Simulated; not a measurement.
## A series in volume scale on YRh

All results are calculated. Periodic Kohn-Sham DFT of a crystal at fixed atoms, scaled to volume_scale times the given cell; pressure positive in compression, energy less spherical unpolarised free atoms, largest_vzz the field gradient of largest size among the nuclei.

The cell before it is scaled or strained (space group Pm-3m, No. 221):
```
cell vectors (Å)
   3.4070     0.0000     0.0000
   0.0000     3.4070     0.0000
   0.0000     0.0000     3.4070
atoms (fractions of the cell vectors)
Y   0.50000  0.50000  0.50000
Rh  0.00000  0.00000  0.00000
```

Settings of every row: method frozen-core PAW; functional PBEsol; relativity scalar; k mesh 11x11x11; filling fermi-dirac; smearing width 0.05 eV; wave cutoff 420 eV; paw set soft_2.

Atom start moment: 0 on all atoms.

Limits: PAW files made with PBE.

| row | volume scale | V (Å³/atom) | pressure (GPa) |
| --- | --- | --- | --- |
| 1 | 0.94 | 18.587 | 5.427 |
| 2 | 0.96 | 18.983 | 2.508 |
| 3 | 0.98 | 19.378 | -0.109 |
| 4 | 0.99 | 19.576 | -1.314 |
| 5 | 1 | 19.774 | -2.455 |
| 6 | 1.01 | 19.971 | ? |
| 7 | 1.02 | 20.169 | -4.559 |
| 8 | 1.04 | 20.565 | -6.446 |
| 9 | 1.06 | 20.96 | -8.136 |

Question: what pressure should row 6 give?

Worked fit of pressure. Take u = (V_r/V)^(2/3) − 1 with V_r = 19.675 Å³ an atom, which is twice the finite (Eulerian) strain; such expansions in the strain, on which the Birch-Murnaghan equation of state is built, carry the rest volume and the bulk modulus. The shown rows have u = 0.03865, 0.02416, 0.01019, 0.00337, -0.00334, -0.0164, -0.02906, -0.0413. Least squares give pressure = −1.8929 + 170.293 × u + 479.3 × u² + 389 × u³ GPa; a parabola predicts inner rows, each left out in turn, worse (root mean square 0.0062 against 0.0017 GPa). The rows lie off it by 0.000, 0.001, -0.002, 0.000, 0.001, 0.000, 0.000, 0.000. The pressure vanishes at u = 0.0108, or V = 19.36 Å³ an atom, and there the bulk modulus at fixed shape and fractions is B = −V dP/dV = (2/3)(1 + u) dP/du = 122 GPa. The withheld row has u = -0.00991, so the fit gives −1.8929 + 170.293 × (-0.00991) + 479.3 × (-0.00991)² + 389 × (-0.00991)³ = -3.534 GPa.

The calculation gave -3.536 GPa. The fit lies 0.002 GPa (0.015 % of the column's range) above it; its largest miss of a shown row is 0.002 GPa.

Cost: 9 timed runs behind this (inputs of 2 atoms) took 3.3 to 15 s of wall time each (median 3.8 s), on one thread of Arm Neoverse V2 or Intel Xeon 6975P-C (Granite Rapids). Launch command: `dft run input.yaml --threads 1 --pin off --max-ram 3072MiB --backend cpu --events-out ev --progress --plain --runs-dir out`. The hosts were shared, and the program was a development build.
